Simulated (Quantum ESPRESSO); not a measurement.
The system is TiAu.

```
Au Ti
1.0
     2.98648    0.00000    0.00000
    -1.49324    2.58636    0.00000
     0.00000    0.00000    4.55402
Au Ti
1 1
Direct
  0.33333 0.66667 0.50000
  0.00000 0.00000 0.00000
```

Measurements of this composition are mostly on another form, of space group No. 51.

- Program: Quantum ESPRESSO 7.5
- Task: single point
- Functional: PBE
- Potentials or basis: SSSP 1.3 efficiency PBE
- Cutoff: 816 eV
- Density cutoff: 5987 eV
- k mesh: 10 × 10 × 6
- Occupations: fermi-dirac, width 0.05 eV
- Spin: no spin polarisation

On this cell: pressure -1.5 GPa; largest force under 0.003 eV/Å; band gap on the k mesh none (metal or under the smearing width).

The same run follows on a disturbed copy (atoms moved at random, drawn with an rms of 0.05 Å):

```
CELL_PARAMETERS angstrom
2.98648 0.00000 0.00000
-1.49324 2.58636 0.00000
0.00000 0.00000 4.55402
ATOMIC_POSITIONS crystal
Au 0.32064 0.65722 0.50385
Ti 0.01452 0.01342 0.99395
```

Question: What changes?

Answer: The energy (extrapolated to zero smearing) moves by +6.1 meV/atom; pressure -1.3 GPa; largest force 0.302 eV/Å; band gap on the k mesh none (metal or under the smearing width).

Forces in eV/Å, atoms in the order of the input:
```
Au   0.092  0.131 -0.256
Ti  -0.092 -0.131  0.256
```

Stress tensor (GPa, compression positive):
```
-2.00 -0.67 -0.07
-0.67 -0.39 -0.12
-0.07 -0.12 -1.46
```

Timing: of two timed runs behind this (PBE single point; inputs of 2 atoms), the shorter took 76 s of wall time and the longer 5.9 min, on one thread of Arm Neoverse V1. Launch command of the longer: `OMP_NUM_THREADS=1 pw.x -in pw.in > pw.out`. The hosts were shared with other jobs, which can slow a run.
